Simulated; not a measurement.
Calculated O-17 NMR of the central transition for Li2CrO4

Cell: an entry of the Crystallography Open Database (COD) whose atoms were relaxed with PBE, the cell held.

```cif
data_Li2CrO4
_symmetry_space_group_name_H-M 'R-3:H'
_symmetry_Int_Tables_number 148
_cell_length_a 14.0050
_cell_length_b 14.0050
_cell_length_c 9.4050
_cell_angle_alpha 90.000
_cell_angle_beta 90.000
_cell_angle_gamma 120.000
loop_
_atom_site_label
_atom_site_type_symbol
_atom_site_symmetry_multiplicity
_atom_site_Wyckoff_symbol
_atom_site_fract_x
_atom_site_fract_y
_atom_site_fract_z
Li1 Li 18 f 0.7915 0.9838 0.5848
Li7 Li 18 f 0.1206 0.6480 0.5846
Cr Cr 18 f 0.7909 0.9871 0.2503
O19 O 18 f 0.4596 0.2534 0.4397
O25 O 18 f 0.7959 0.9241 0.3962
O31 O 18 f 0.8978 0.1136 0.2485
O37 O 18 f 0.3442 0.3292 0.5841
```

One atom of each set is listed; the run and its k-mesh use a cell of 42 atoms with edges of 8.67, 8.67, 8.67 Å.

Computed with an electronic-structure code: DFT, PBE, plane waves and PAW, scalar-relativistic, 420 eV cutoff, Γ-centred 3×3×3 k-points, Fermi–Dirac smearing 0.02 eV.

O-17 has I = 5/2 and Q = -25.58 mb (Pyykkö 2018); at 28.2 T its Larmor frequency is ν₀ = 162.8 MHz. Only the quadrupole interaction is simulated: positions count from each site's isotropic chemical shift, and J coupling is left out, as are shift anisotropy and dipolar coupling, which fast spinning averages.

Simulated pattern of one O site (fast magic-angle spinning, Gaussian broadening 0.01 kHz):

| offset (kHz) | height |
| --- | --- |
| -0.4945 | 0 |
| -0.4745 | 3 |
| -0.4545 | 6 |
| -0.4345 | 6 |
| -0.4145 | 6 |
| -0.3945 | 6 |
| -0.3745 | 6 |
| -0.3545 | 7 |
| -0.3346 | 7 |
| -0.3146 | 17 |
| -0.2946 | 78 |
| -0.2746 | 63 |
| -0.2546 | 47 |
| -0.2346 | 42 |
| -0.2146 | 40 |
| -0.1946 | 40 |
| -0.1746 | 41 |
| -0.1546 | 42 |
| -0.1346 | 46 |
| -0.1146 | 53 |
| -0.0946 | 73 |
| -0.0747 | 100 |
| -0.0547 | 26 |
| -0.0347 | 0 |

(1) Which |C_Q| and η does the pattern imply?

Results:

(1) The pattern spans 0.419 kHz before broadening and its centre of gravity is at -0.191 kHz, which fixes P_Q; the places of the horns and steps fix η. That gives P_Q = 2.28 MHz, |C_Q| = 2.27 MHz and η = 0.08, the values that the calculation gives site O37 (1 Cr at 1.65 Å, 2 Li at 1.95–1.96 Å). The other sites have |C_Q| = 2.06, 2.05, 2.08 MHz. The sign of C_Q can't be read from the pattern.

At O37 V_zz points along its shortest bond, to Cr (within 2°).

The database entry as given showed forces above 3 eV/Å or a pressure above 30 GPa, though relaxing it moves no atom far.

The relaxation (5 steps) took 3.4 min of wall time (3.4 min of CPU time) and 1.2 GiB at its peak, on 1 thread of Arm Neoverse V2 (aarch64; 8 cores open to the job, memory cap 3.0 GiB, no GPU), a shared host with a load of 0.4 a core.
